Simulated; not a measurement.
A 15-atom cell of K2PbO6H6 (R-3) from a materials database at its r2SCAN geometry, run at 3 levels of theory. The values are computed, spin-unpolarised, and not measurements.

The r2SCAN input:
```yaml
crystal:
  lattice:
    - [3.3217595874, 1.917818792, 4.2731919172]
    - [-3.3217595874, 1.917818792, 4.2731919172]
    - [0.0, -3.8356375839, 4.2731919172]
  atoms:
    - { symbol: K, position: [0.7123500052, 0.7123500052, 0.7123500052] }
    - { symbol: K, position: [0.2876499948, 0.2876499948, 0.2876499948] }
    - { symbol: H, position: [0.1972182772, 0.6419749445, 0.7463153257] }
    - { symbol: H, position: [0.7463153257, 0.1972182772, 0.6419749445] }
    - { symbol: H, position: [0.6419749445, 0.7463153257, 0.1972182772] }
    - { symbol: H, position: [0.8027817228, 0.3580250555, 0.2536846743] }
    - { symbol: H, position: [0.2536846743, 0.8027817228, 0.3580250555] }
    - { symbol: H, position: [0.3580250555, 0.2536846743, 0.8027817228] }
    - { symbol: Pb, position: [0.0, 0.0, 0.0] }
    - { symbol: O, position: [0.2085452864, 0.8197188445, 0.6852127224] }
    - { symbol: O, position: [0.6852127224, 0.2085452864, 0.8197188445] }
    - { symbol: O, position: [0.8197188445, 0.6852127224, 0.2085452864] }
    - { symbol: O, position: [0.7914547136, 0.1802811555, 0.3147872776] }
    - { symbol: O, position: [0.3147872776, 0.7914547136, 0.1802811555] }
    - { symbol: O, position: [0.1802811555, 0.3147872776, 0.7914547136] }
kpoints:
  mp_grid: { grid: [6, 6, 6] }
  band_path:
    path:
      - [0.0, 0.0, 0.0]
      - [0.5, 0.5, 0.5]
      - [0.6990509366, 0.3009490634, 0.5]
      - [0.5, -0.3009490634, 0.3009490634]
      - [0.5, 0.0, 0.0]
      - [0.4004745317, -0.4004745317, 0.0]
      - [0.5995254683, 0.0, 0.4004745317]
      - [0.5, 0.0, 0.5]
    npoints: 1
hamiltonian:
  xc: r2scan
scf:
  occupations: { method: fixed }
  n_extra_bands: 7
output:
  forces: true
  stress: true
  eigenvalues: true
```

Main results, then, where recorded, the levels near the gap in eV from the Fermi energy (columns number the bands from 0), one row a point of the path (Γ, T, H₂, H₀, L, S₀, S₂, F):
```
Crystal: 15 atoms, lattice volume = 163.335 Å³
Symmetry: 6 space group operations
Space group: R-3 (ITA 148)
```
```
Basis set: ecut = 500 eV, 4161 PW (Γ)
k-points: 40 of 216
SCF converged after 7 iterations
Free energy (F): -18516.379359 eV
Fermi energy:    2.874159 eV
--- Forces (eV/Å), atoms counted from 1 ---
  atom   1  K       0.00000      0.00000      0.00105
  atom   2  K       0.00000      0.00000    -0.00105
  atom   3  H     -0.00338    -0.00130      0.00198
  atom   4  H       0.00281    -0.00228      0.00198
  atom   5  H       0.00057      0.00358      0.00198
  atom   6  H       0.00338      0.00130    -0.00198
  atom   7  H     -0.00281      0.00228    -0.00198
  atom   8  H     -0.00057    -0.00358    -0.00198
  atom   9  Pb      0.00000      0.00000      0.00000
  atom  10  O       0.00090    -0.00071    -0.00056
  atom  11  O       0.00016      0.00113    -0.00056
  atom  12  O     -0.00106    -0.00043    -0.00056
  atom  13  O     -0.00090      0.00071      0.00056
  atom  14  O     -0.00016    -0.00113      0.00056
  atom  15  O       0.00106      0.00043      0.00056
--- Stress (GPa, compression-positive) ---
        0.016089      -0.000001       0.000000
        0.000001       0.016089       0.000000
        0.000000       0.000000       0.023846
  P = ⅓ Tr σ = 0.0187 GPa (0.187 kbar)
```
```tsv
band_32	band_33	band_34	band_35	band_36	band_37	band_38	band_39
-0.401	-0.366	-0.366	0.000	0.000	2.804	7.393	8.102
-0.622	-0.527	-0.527	-0.327	-0.327	4.586	7.453	8.745
-0.665	-0.463	-0.451	-0.390	-0.243	4.403	8.096	8.510
-0.665	-0.463	-0.451	-0.390	-0.243	4.403	8.096	8.510
-0.534	-0.417	-0.362	-0.292	-0.040	3.844	6.980	8.677
-0.569	-0.480	-0.433	-0.401	-0.105	4.212	7.981	8.219
-0.569	-0.480	-0.433	-0.401	-0.105	4.212	7.981	8.219
-0.615	-0.519	-0.448	-0.405	-0.093	4.265	8.096	8.532
```

With r2SCAN the gap is 2.80 eV and direct, at Γ.

Task: Another run on the same cell gave
```
Basis set: ecut = 420 eV, 3237 PW (Γ)
k-points: 14 of 64
hybrid outer 1: dexx = +3.148e-2 eV, tail = 5.48e-5 eV
hybrid outer 2: dexx = +6.182e-7 eV, tail = 2.10e-8 eV, Δε = 3.19e-3 eV, ΔF = 4.53e-3 eV/Å
hybrid SCF converged: 2 outer / 10 inner (+3 warm-up)
Free energy (F): -18488.562770 eV
Fermi energy:    2.180136 eV
--- Forces (eV/Å), atoms counted from 1 ---
  atom   1  K       0.00000      0.00000    -0.05300
  atom   2  K       0.00000      0.00000      0.05300
  atom   3  H     -0.09435      0.10827      0.08123
  atom   4  H     -0.04659    -0.13584      0.08123
  atom   5  H       0.14094      0.02757      0.08123
  atom   6  H       0.09435    -0.10827    -0.08123
  atom   7  H       0.04659      0.13584    -0.08123
  atom   8  H     -0.14094    -0.02757    -0.08123
  atom   9  Pb      0.00000      0.00000      0.00000
  atom  10  O     -0.03762    -0.25987      0.02001
  atom  11  O       0.24386      0.09736      0.02001
  atom  12  O     -0.20625      0.16251      0.02001
  atom  13  O       0.03762      0.25987    -0.02001
  atom  14  O     -0.24386    -0.09736    -0.02001
  atom  15  O       0.20625    -0.16251    -0.02001
--- Stress (GPa, compression-positive) ---
       -0.356474       0.000000       0.000000
        0.000000      -0.356474       0.000000
        0.000000       0.000000      -0.427163
  P = ⅓ Tr σ = -0.3800 GPa (-3.800 kbar)
```
```tsv
band_32	band_33	band_34	band_35	band_36	band_37	band_38	band_39
-0.553	-0.553	-0.547	0.000	0.000	3.790	8.426	9.137
-0.785	-0.665	-0.665	-0.405	-0.405	5.696	8.487	9.785
-0.822	-0.649	-0.636	-0.451	-0.257	5.497	9.147	9.569
-0.822	-0.649	-0.636	-0.451	-0.257	5.497	9.147	9.569
-0.721	-0.574	-0.508	-0.359	-0.021	4.890	7.987	9.757
-0.749	-0.628	-0.586	-0.525	-0.088	5.288	9.020	9.245
-0.749	-0.628	-0.586	-0.525	-0.088	5.288	9.020	9.245
-0.788	-0.638	-0.595	-0.593	-0.075	5.345	9.125	9.558
```
Which level of theory and mesh gave it?

Result: It is HSE06, judged by the exchange loop and the size of the gap (a near hybrid could fit too), on 4×4×4; the blocks that differ from the first input, but for the band path:
```yaml
kpoints:
  mp_grid: { grid: [4, 4, 4] }
hamiltonian:
  xc: hse06
```
The HSE06 gap is direct at Γ: 3.79 eV. The mean stress, -0.4 GPa, is small, and the program warns that its thresholds are loose for a hybrid's stress.

PBE0. Against the first input these blocks differ (the band path and keys that only write files left aside):
```yaml
kpoints:
  mp_grid: { grid: [4, 4, 4] }
hamiltonian:
  xc: pbe0
```

```
Basis set: ecut = 420 eV, 3237 PW (Γ)
k-points: 14 of 64
Exchange kernel: α = 0.2500, full range, Wigner–Seitz truncation, v(0) = 16524.3641 eV·Å³, q-mesh 4×4×4
hybrid outer 1: dexx = +4.243e-2 eV, tail = 7.22e-5 eV
hybrid outer 2: dexx = +1.658e-6 eV, tail = 2.20e-8 eV, Δε = 3.57e-3 eV, ΔF = 3.69e-3 eV/Å
hybrid SCF converged: 2 outer / 11 inner (+3 warm-up)
Free energy (F): -18486.559563 eV
Fermi energy:    1.778998 eV
--- Forces (eV/Å), atoms counted from 1 ---
  atom   1  K       0.00000      0.00000    -0.05200
  atom   2  K       0.00000      0.00000      0.05200
  atom   3  H     -0.09469      0.10975      0.08147
  atom   4  H     -0.04770    -0.13688      0.08147
  atom   5  H       0.14239      0.02713      0.08147
  atom   6  H       0.09469    -0.10975    -0.08147
  atom   7  H       0.04770      0.13688    -0.08147
  atom   8  H     -0.14239    -0.02713    -0.08147
  atom   9  Pb      0.00000      0.00000      0.00000
  atom  10  O     -0.04146    -0.26673      0.02386
  atom  11  O       0.25172      0.09746      0.02386
  atom  12  O     -0.21027      0.16927      0.02386
  atom  13  O       0.04146      0.26673    -0.02386
  atom  14  O     -0.25172    -0.09746    -0.02386
  atom  15  O       0.21027    -0.16927    -0.02386
--- Stress (GPa, compression-positive) ---
       -0.469316       0.000000       0.000000
        0.000000      -0.469316       0.000000
        0.000000       0.000000      -0.520949
  P = ⅓ Tr σ = -0.4865 GPa (-4.865 kbar)
```
```tsv
band_32	band_33	band_34	band_35	band_36	band_37	band_38	band_39
-0.561	-0.561	-0.550	0.000	0.000	4.531	9.190	9.900
-0.796	-0.676	-0.676	-0.410	-0.410	6.480	9.247	10.552
-0.833	-0.660	-0.647	-0.456	-0.260	6.277	9.911	10.336
-0.833	-0.660	-0.647	-0.456	-0.260	6.277	9.911	10.336
-0.732	-0.584	-0.514	-0.363	-0.021	5.657	8.745	10.525
-0.761	-0.638	-0.595	-0.532	-0.089	6.064	9.784	10.012
-0.761	-0.638	-0.595	-0.532	-0.089	6.064	9.784	10.012
-0.800	-0.647	-0.603	-0.602	-0.076	6.122	9.892	10.323
```

The PBE0 gap is direct at Γ: 4.53 eV. The mean pressure at these positions is -0.5 GPa, compression counted positive. The stress of a hybrid is loosely converged here.

The hybrids run on coarser meshes, which limits their stresses and small splittings of levels.

Totals of different functionals can't be compared.

Spin-orbit coupling is left out; in compounds of Pb, Bi, Tl or Hg it can lower a gap by up to about 1 eV, split its edges or invert the bands.

The meshes of the hybrids are coarse, so their gaps aren't converged to the digits shown.

Wall-clock times with 15 atoms in the input: PBE band structure, 3.6 s; r2SCAN single point, 3.6 s; r2SCAN relaxation, 14 s; PBE relaxation, 19 s; HSE06 single point, 88 s; PBE0 single point, 2 min. They ran on one NVIDIA H100 GPU, with 2 threads of AMD EPYC 7R13 (Zen 3). The times give a sense of scale, and aren't a controlled comparison. The hosts were shared with other jobs. The program was a development build.
